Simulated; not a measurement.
# ZrSi: stable or not

It was relaxed at this level from a cell as deposited in COD.

Level of theory: DFT PBE, scalar-relativistic, plane waves, PAW. Settings of the last relaxation (4-atom cell): 420 eV, 14×14×12 k points, Gaussian smearing of 0.10 eV, no spin polarisation.

```cif
data_structure
_symmetry_space_group_name_H-M 'Cmcm'
_symmetry_Int_Tables_number 63
_cell_length_a 3.7713
_cell_length_b 9.9579
_cell_length_c 3.7727
_cell_angle_alpha 90.000
_cell_angle_beta 90.000
_cell_angle_gamma 90.000
_cell_volume 141.68
loop_
_atom_site_label
_atom_site_type_symbol
_atom_site_symmetry_multiplicity
_atom_site_Wyckoff_symbol
_atom_site_fract_x
_atom_site_fract_y
_atom_site_fract_z
_atom_site_occupancy
Zr1 Zr 4 c 0.50000 0.64510 0.25000 1
Si1 Si 4 c 0.50000 0.92147 0.25000 1
```

Formation energies are uncorrected and refer to the elements' standard structures at the same level.

**Question.** These tests were run: energy against the elements; phonons on a 2×2×2 q mesh. What do they show?

**Answer.**

```
                       test                         result
energy against the elements                  −0.95 eV/atom
  phonons on a 2×2×2 q mesh  no imaginary mode on the mesh
```

It fails none of these tests. Competing phases weren't compared here.

The run for the phonons used a 14×14×12 k mesh and Fermi–Dirac smearing of 0.15 eV.

Wall-clock times, where recorded: PBE single point (2 runs, 4 atoms), 1.2 to 4.2 s each; PBE cell relaxation (4 atoms), 69 s; PBE phonon run, 25 min. They ran on one thread of AMD EPYC 9R45 (Zen 5). Launch command: `dft run input.yaml --threads 1 --pin off --max-ram 2560MiB --backend cpu --events-out ev --progress --plain --runs-dir out`. This isn't a like-for-like benchmark. The hosts were shared with other jobs. The program was a development build.
